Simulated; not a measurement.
**Two runs on TiRh**

The cell is COD entry 1523124, as deposited and not checked against the literature; nothing was relaxed.

First run: DFT, PBEsol, PAW with the program's default frozen-core files, scalar-relativistic.

Command: `dft run input.yaml --threads 1 --pin off --max-ram 2048MiB --backend cpu --events-out ev --progress --plain --runs-dir out` The run took 6.2 s on 1 thread of Arm Neoverse V1, with other jobs on the host, peak memory 0.4 GiB.

```yaml
crystal:
  lattice:
    - [2.988, 0.0, 0.0]
    - [0.0, 2.988, 0.0]
    - [0.0, 0.0, 3.35]
  atoms:
    - { symbol: Ti, position: [0.5, 0.5, 0.5] }
    - { symbol: Rh, position: [0.0, 0.0, 0.0] }
kpoints:
  mp_grid: { grid: [11, 11, 10] }
  band_path:
    path:
      - [0.0, 0.0, 0.0]
      - [0.0, 0.5, 0.0]
      - [0.5, 0.5, 0.0]
      - [0.0, 0.0, 0.0]
      - [0.0, 0.0, 0.5]
      - [0.0, 0.5, 0.5]
      - [0.5, 0.5, 0.5]
      - [0.0, 0.0, 0.5]
      - [0.0, 0.5, 0.0]
    npoints: 5
scf:
  occupations: { method: fermi_dirac, width: 0.05 }
hamiltonian:
  xc: pbesol
  pseudopotentials: { kind: paw }
output:
  forces: true
  stress: true
  eigenvalues: true
  efg: { contact_densities: true }
```

Result: converged; pressure -6.72 GPa; 6 SCF iterations.

Spin polarisation is left out, and whether a magnetic state lies lower isn't shown here.

A second run of a changed input logged this at its end:

```
Error: YAML parse error: `scf.occupations.method` is required: fixed only where the cell keeps a band gap throughout the run, explicit beside scf.occupations.values (under evaluate: without them), else a smearing such as fermi_dirac (scf.occupations.width is optional; its entry in the input reference gives the default)
```

Q: What was wrong with the input?

A: No occupation method, by this change (others could give a like log):
```diff
@@ -22,5 +22,5 @@
     npoints: 5
 scf:
-  occupations: { method: fermi_dirac, width: 0.05 }
+  max_iter: 75
 hamiltonian:
   xc: pbesol
```
